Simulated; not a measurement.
**ThSiO4: 17O NMR of the central transition**

Cell: an entry of the Crystallography Open Database (COD), ions relaxed with PBE at fixed cell.

Space group I4_1/amd:1 (No. 141); a = 7.1420, c = 6.3270 Å.

| site | Wyckoff | site symmetry | x | y | z |
| --- | --- | --- | --- | --- | --- |
| Th | 4a | -4m2 | 0.0000 | 0.0000 | 0.0000 |
| Si | 4b | -4m2 | 0.0000 | 0.0000 | 0.5000 |
| O | 16h | .m. | 0.0000 | 0.1775 | 0.3342 |

One atom of each set is listed; the run and its k-mesh use a cell of 12 atoms with edges of 5.96, 5.96, 5.96 Å.

Computed with an electronic-structure code: DFT, PBE, plane waves and PAW, scalar-relativistic, 420 eV cutoff, Γ-centred 5×5×5 k-points, Fermi–Dirac smearing 0.02 eV.

17O has I = 5/2 and Q = -25.58 mb (Pyykkö 2018); at 23.5 T its Larmor frequency is ν₀ = 135.7 MHz. Only the quadrupole interaction is simulated: positions count from each site's isotropic chemical shift, and J coupling is left out, as are shift anisotropy and dipolar coupling, which fast spinning averages.

Simulated pattern of one O site (fast magic-angle spinning, Gaussian broadening 0.04 kHz):

offset (kHz), height and a bar:
```
   -1.152          0 
   -1.104          4 #
   -1.056          7 ##
   -1.007          8 ##
   -0.959          8 ##
   -0.911          8 ##
   -0.863          9 ###
   -0.815          9 ###
   -0.766         23 #######
   -0.718         50 ###############
   -0.670         76 #######################
   -0.622         83 #########################
   -0.573         63 ###################
   -0.525         57 #################
   -0.477         55 ################
   -0.429         55 ################
   -0.381         57 #################
   -0.332         62 ###################
   -0.284         74 ######################
   -0.236        100 ##############################
   -0.188         81 ########################
   -0.139         62 ###################
   -0.091         22 #######
   -0.043          0
```

(1) Which |C_Q| and η does the pattern imply?

## Answers

(1) The pattern spans 1.01 kHz before broadening and its centre of gravity is at -0.447 kHz, which fixes P_Q; the places of the horns and steps fix η. That gives P_Q = 3.18 MHz, |C_Q| = 3.16 MHz and η = 0.21. The sign of C_Q can't be read from the pattern.

At O V_zz points along its bond to Si (within 5°).

The database entry as given showed forces above 3 eV/Å or a pressure above 30 GPa, though relaxing it moves no atom far.

Run time: a run of the calculation behind this (12 atoms in its input) took 70 s of wall time on one thread of AMD EPYC 7R43 (Zen 3). Launch command: `dft run input.yaml --threads 1 --pin off --max-ram 3072MiB --backend cpu --events-out ev --progress --plain --runs-dir out`. The host was shared, so the time is rough. The program was a development build.
